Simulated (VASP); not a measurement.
A run of VASP 6.6.1 is set up as follows.

The input POSCAR:

```
SnS2
1.0
    3.6390000000      0.0000000000      0.0000000000
   -1.8195000000      3.1514664444      0.0000000000
    0.0000000000      0.0000000000      5.8680000000
Sn S
1 2
Direct
    0.0000000000      0.0000000000      0.0000000000
    0.6666666667      0.3333333333      0.7500000000
    0.3333333333      0.6666666667      0.2500000000
```

File INCAR.step1:

```
ALGO     = Normal         # electronic algorithm
EDIFF    = 1E-6           # SCF threshold, eV
ENCUT    = 500            # plane-wave cutoff, eV
GGA      = PE             # functional
ISIF     = 2              # what is computed and relaxed
ISMEAR   = -1             # smearing method
LASPH    = True           # aspherical terms in the spheres
LCHARG   = True           # write CHGCAR
LREAL    = False          # projectors in reciprocal space
LWAVE    = False          # write WAVECAR
NBANDS   = 15             # bands
NELM     = 80             # most SCF steps
PREC     = Accurate       # precision mode
SIGMA    = 0.05           # smearing width, eV
```

File KPOINTS.step1:

```
k-points
0
Gamma
  8 8 5
```

The input INCAR.step2:

```
ALGO     = Normal         # electronic algorithm
EDIFF    = 1E-6           # SCF threshold, eV
ENCUT    = 500            # plane-wave cutoff, eV
GGA      = PE             # functional
ICHARG   = 11             # starting density
ISIF     = 2              # what is computed and relaxed
ISMEAR   = 0              # smearing method
LASPH    = True           # aspherical terms in the spheres
LCHARG   = False          # write CHGCAR
LREAL    = False          # projectors in reciprocal space
LWAVE    = False          # write WAVECAR
NBANDS   = 15             # bands
NELM     = 80             # most SCF steps
PREC     = Accurate       # precision mode
SIGMA    = 0.05           # smearing width, eV
```

File KPOINTS.step2:

```
path GMKGALHA,LM,KH
20
line-mode
reciprocal
 0.0000000000  0.0000000000  0.0000000000  G
 0.5000000000  0.0000000000  0.0000000000  M

 0.5000000000  0.0000000000  0.0000000000  M
 0.3333333333  0.3333333333  0.0000000000  K

 0.3333333333  0.3333333333  0.0000000000  K
 0.0000000000  0.0000000000  0.0000000000  G

 0.0000000000  0.0000000000  0.0000000000  G
 0.0000000000  0.0000000000  0.5000000000  A

 0.0000000000  0.0000000000  0.5000000000  A
 0.5000000000  0.0000000000  0.5000000000  L

 0.5000000000  0.0000000000  0.5000000000  L
 0.3333333333  0.3333333333  0.5000000000  H

 0.3333333333  0.3333333333  0.5000000000  H
 0.0000000000  0.0000000000  0.5000000000  A

 0.5000000000  0.0000000000  0.5000000000  L
 0.5000000000  0.0000000000  0.0000000000  M

 0.3333333333  0.3333333333  0.0000000000  K
 0.3333333333  0.3333333333  0.5000000000  H
```

Potentials or basis: VASP PAW PBE potentials, release 54 (Sn, S).

Command:

```console
$ cat potpaw_PBE.54/Sn/POTCAR potpaw_PBE.54/S/POTCAR > POTCAR
$ cp INCAR.step1 INCAR
$ cp KPOINTS.step1 KPOINTS
$ mpirun -np 1 vasp_std > vasp.out
$ cp INCAR.step2 INCAR
$ cp KPOINTS.step2 KPOINTS
$ mpirun -np 1 vasp_std > vasp.out
```

(1) Estimate the band gap along the path.

(2) Estimate the band gap on the k mesh.

## Answers

(1) 1.44 eV, indirect (least direct gap 1.96 eV).

(2) 1.48 eV, indirect (least direct gap 1.96 eV).

Caveat: the log is that of the step along the path at fixed density, whose energy, stress, charges and moments have no meaning; spin-orbit coupling is left out, which moves the levels of the heavy elements.

The PBE band structure behind this (3 atoms in its input) needed 1.9 min on one MPI rank of Intel Xeon Platinum 8375C (Ice Lake). The host was shared with other jobs.
